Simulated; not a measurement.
Clean, relaxed (110) surface of InSb, space group F-43m (No. 216) (top face towards +c; held atoms: 1, 2, 3, 4):

```yaml
crystal:
  lattice:
    - [9.38309, 0.00000, 0.00000]
    - [0.00000, 6.63485, 0.00000]
    - [0.00000, 0.00000, 20.69155]
  atoms:
    - { symbol: In, position: [0.25000, 0.50000, 0.38663] }
    - { symbol: In, position: [0.75000, 0.50000, 0.38663] }
    - { symbol: Sb, position: [0.50000, 0.25000, 0.38663] }
    - { symbol: Sb, position: [0.00000, 0.25000, 0.38663] }
    - { symbol: In, position: [0.50000, 0.06917, 0.51332] }
    - { symbol: In, position: [0.00000, 0.06917, 0.51332] }
    - { symbol: Sb, position: [0.75000, 0.81677, 0.48751] }
    - { symbol: Sb, position: [0.25000, 0.81677, 0.48751] }
    - { symbol: In, position: [0.75000, 0.49493, 0.58186] }
    - { symbol: In, position: [0.25000, 0.49493, 0.58186] }
    - { symbol: Sb, position: [0.00000, 0.29838, 0.63108] }
    - { symbol: Sb, position: [0.50000, 0.29838, 0.63108] }
```

The calculation used an electronic-structure code, DFT PBE, scalar-relativistic, plane waves, PAW. Settings: cutoff 420 eV, Γ-centred mesh 2×3×1 on the computed 15-atom cell, Gaussian smearing of 0.10 eV; no spin polarisation. The cell repeats along c with a dipole correction in the vacuum.

SO2 is put on the top face, one molecule per 62.3 Å², and relaxed from 3 starts; the cell is lengthened along c to keep the vacuum. E_ads is per molecule, from the clean relaxed slab and the free relaxed molecule; negative means bound; no zero-point or thermal terms, forces under 0.04 eV/Å, and the free molecule is spin-polarised where open-shell. Heights count from the highest slab atom. Δp counts per cell along +c.

| start | E_ads (eV) | molecule | lowest atom's height (Å) | shortest contact | Δp (e·Å) |
| --- | --- | --- | --- | --- | --- |
| random tilt, lowest atom O over a hollow over In site | -0.49 | whole | 0.77 | O–In 2.33 Å | -0.157 |
| heteroatom down, lowest atom S over a hollow over In site | -0.49 | whole | 0.56 | O–In 2.48 Å | -0.086 |
| upright, lowest atom O over a bridge Sb-Sb site | -0.49 | whole | 0.77 | O–In 2.33 Å | -0.168 |

Each end is the local minimum that its start leads to. This functional has no dispersion correction, so weak binding is underestimated.

Wall time of the runs, where recorded: PBE single point (3 runs, 3 to 15 atoms), 1.7 to 10 s each on 4 threads; PBE cell relaxation (2 atoms), 53 s on one thread; PBE relaxation (5 runs, 3 to 15 atoms), 12 s to 15 min each on 4 threads. They ran on various Arm Neoverse and Intel Xeon processors. Launch command of the longest: `dft run input.yaml --threads 4 --pin off --max-ram 10240MiB --backend cpu --events-out ev --progress --plain --runs-dir out`. Each time covers all that its run computed. The hosts were shared, and the program was a development build.
